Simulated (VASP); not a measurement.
Crystal: Al2O3.

```xyz
10
Lattice="2.3988 1.3849 4.4627 -2.3988 1.3849 4.4627 0.0000 -2.7699 4.4627" Properties=species:S:1:pos:R:3 pbc="T T T"
Al    0.0000    0.0000    9.2806
Al    0.0000    0.0000    4.1075
Al    0.0000    0.0000    6.6941
Al    0.0000    0.0000    0.0000
O    -0.6910   -1.2973    5.4640
O    -1.4690   -0.0502    7.9241
O     0.7780   -1.2471    7.9241
O    -0.7780    1.2471    5.4640
O     1.4690    0.0502    5.4640
O     0.6910    1.2973    7.9241
```

Measurements of this composition are mostly on another form, of space group No. 167.

Base run:

```yaml
Program: VASP 6.6.1
Functional: r2SCAN
Potentials_or_basis: VASP PAW PBE potentials, release 64 (Al, O)
Cutoff: 520 eV
k_mesh: 5 × 5 × 5
Occupations: fermi-dirac, width 0.05 eV
Spin: no spin polarisation
```

Its results: band gap on the k mesh 6.95 eV, indirect (least direct gap 6.97 eV); pressure 0.4 GPa; largest force 0.022 eV/Å.

The run is repeated on the same cell with these changes: functional from r2SCAN to SCAN. What comes out?

Band gap on the k mesh 6.89 eV, indirect (least direct gap 6.90 eV); pressure -0.7 GPa; largest force 0.020 eV/Å.

Caveats: the PAW data sets were made with another functional, which shifts forces and pressure a little.

Wall times with 10 atoms in the input: SCAN band structure, 11 min; r2SCAN band structure, 14 min. They ran on one MPI rank of Intel Xeon Platinum 8375C (Ice Lake). Launch command: `mpirun -np 1 vasp_std > vasp.out`. The times give a sense of scale, and aren't a controlled comparison. The hosts were shared, so the times are rough.
